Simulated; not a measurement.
ZrO2:

```
Zr O
1.0
     0.00000    2.54507    2.54507
     2.54507    0.00000    2.54507
     2.54507    2.54507    0.00000
Zr O
1 2
Direct
  0.00000 0.00000 0.00000
  0.75000 0.75000 0.75000
  0.25000 0.25000 0.25000
```

Measurements of this composition are mostly on another form, of space group No. 14.

- Program: an electronic-structure code
- Task: relaxation of cell and atoms
- Functional: r2SCAN
- Potentials or basis: built-in PAW
- Cutoff: 500 eV (not typed: the program's choice for these potentials)
- k mesh: 9 × 9 × 9
- Occupations: fermi-dirac, width 0.05 eV
- Spin: no spin polarisation
- Hubbard terms: Zr d U = 6.2 eV

At the start: volume 10.99 Å³/atom.

Problem. Where does the relaxation end?

Solution. It ends after 5 steps and the volume is 11.37 Å³/atom (+3.5 %); space group Fm-3m (No. 225, to 0.05 Å).

The path:
| step | energy change (eV) | largest force (eV/Å) | volume (Å³) |
| --- | --- | --- | --- |
| 1 | 0.0000 | 0.0000 | 32.97 |
| 2 | -0.0281 | 0.0000 | 34.34 |
| 3 | -0.0293 | 0.0000 | 34.13 |
| 4 | -0.0293 | 0.0000 | 34.12 |
| 5 | -0.0303 | 0.0000 | 34.12 |

Final structure:
```cif
data_structure
_symmetry_space_group_name_H-M 'P 1'
_symmetry_Int_Tables_number 1
_cell_length_a 3.6407
_cell_length_b 3.6407
_cell_length_c 3.6407
_cell_angle_alpha 60.000
_cell_angle_beta 60.000
_cell_angle_gamma 60.000
_cell_volume 34.12
loop_
_atom_site_label
_atom_site_type_symbol
_atom_site_fract_x
_atom_site_fract_y
_atom_site_fract_z
_atom_site_occupancy
Zr1 Zr 0.00000 0.00000 0.00000 1
O1 O 0.75000 0.75000 0.75000 1
O2 O 0.25000 0.25000 0.25000 1
```

Caveat: the plane-wave basis is chosen anew once the cell has moved, so the energies of steps on either side of that aren't comparable; the PAW data sets come from PBE, with cores solved anew for the run's functional, which leaves a small shift of forces and pressure.

Cost: the r2SCAN+U cell relaxation behind this (3 atoms in its input) took 8.9 s (wall time) on 2 threads of Arm Neoverse V1, with a peak memory of 0.39 GiB. Command: `dft run input.yaml --threads 2 --pin off --max-ram 5120MiB --backend cpu --events-out ev --progress --plain --runs-dir out`. The host was shared with other jobs. The program was a development build.
